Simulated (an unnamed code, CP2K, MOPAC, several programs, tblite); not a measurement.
**Many methods on one cell: Ag2PdO2 (Immm)**

Ag2PdO2 (started from an entry of an open crystallographic database), relaxed with r2SCAN+rVV10 in the unnamed code, was computed with several methods. The symmetry is Immm (No. 71, orthorhombic); a = 2.991 Å, b = 4.546 Å, c = 9.824 Å in the conventional setting, 13.35 Å³ an atom. Ag is surrounded by 4 O at 2.27–2.60 Å; Pd is surrounded by 4 O at 2.04 Å; O is surrounded by 2 Pd at 2.04 Å and 4 Ag at 2.27–2.60 Å. (Simulation; spin polarisation is off.)

Space group Immm (No. 71). a = 2.991 Å, b = 4.546 Å, c = 9.824 Å, α = 90.00°, β = 90.00°, γ = 90.00°

| atom | site | symmetry | x | y | z |
| --- | --- | --- | --- | --- | --- |
| Ag | 4i | mm2 | 0.5000 | 0.5000 | 0.8577 |
| Pd | 2a | mmm | 0.0000 | 0.0000 | 0.0000 |
| O | 4j | mm2 | 0.5000 | 0.0000 | 0.8587 |

Gaps and times are for a single point on this cell; volume and bulk modulus come from each method's own relaxation or energy curve at fixed shape, which is too stiff where a cell has free coordinates or axes. Times are rough, from shared hosts (Arm Neoverse V2), and each method has its own mesh and cell size. A double dagger marks a value from a curve with shape and coordinates held. PM7 (MOPAC), GFN1-xTB (tblite), GFN2-xTB (tblite) treat a cluster of cells at its zone centre, which samples few k points: where these miss a band edge, the gap comes out too large for that reason alone. Gaps from k meshes are read at a limited set of points (mesh, symmetry points, PBE's band edges), so each method's own least gap may be somewhat smaller. xTB and the PM methods were fitted mostly to molecules, and can miss a solid's gap by electronvolts. Minimal bases can be far off for gaps. Curves at held shape can't give the bulk modulus of a layered or molecular crystal, so none is listed. d marks a direct gap, i an indirect one (no mark: not told apart), a dash a value that wasn't computed or didn't pass its checks.

| method | kind | gap (eV) | own volume (Å³/atom) | bulk modulus (GPa) | atoms computed | processor time |
| --- | --- | --- | --- | --- | --- | --- |
| light PBE (260 eV, its own mesh) | light plane-wave | overlap 0.02 | – | – | 5 | 1.8 s |
| GFN1-xTB (tblite) | tight binding | 0.69 | 14.10‡ | – | 60 | – |
| GFN2-xTB (tblite) | tight binding | 0.37 | – | – | 60 | – |
| PBE | semilocal | 0.02 | – | – | 5 | 20 s |
| PBE/SZV (CP2K) | small basis | overlap 0.11 | – | – | 5 | – |
| r2SCAN | semilocal | 0.30 i | – | – | 5 | 51 s |
| PM7 (MOPAC) | semi-empirical | 3.54 | – | – | 60 | – |
| PBE/DZVP (CP2K) | small basis | 0.04 i | 14.12‡ | – | 5 | – |

Against r2SCAN (0.30 eV) and with closed or daggered gaps left aside, the nearest gap at the points sampled is that of GFN2-xTB (tblite) (+0.07 eV) and the farthest that of PM7 (MOPAC) (+3.23 eV). r2SCAN is only a yardstick of convenience: semilocal gaps usually lie below measured ones, which GLLB-SC and hybrids aim to mend.

With PBE the bands overlap or touch, or nearly. Semilocal functionals can close a real gap, so this doesn't show a metal; small gaps of other methods may in turn close between the points read or with spin-orbit coupling, and the solid may be a semimetal.

The runs are scalar-relativistic, without spin-orbit coupling.
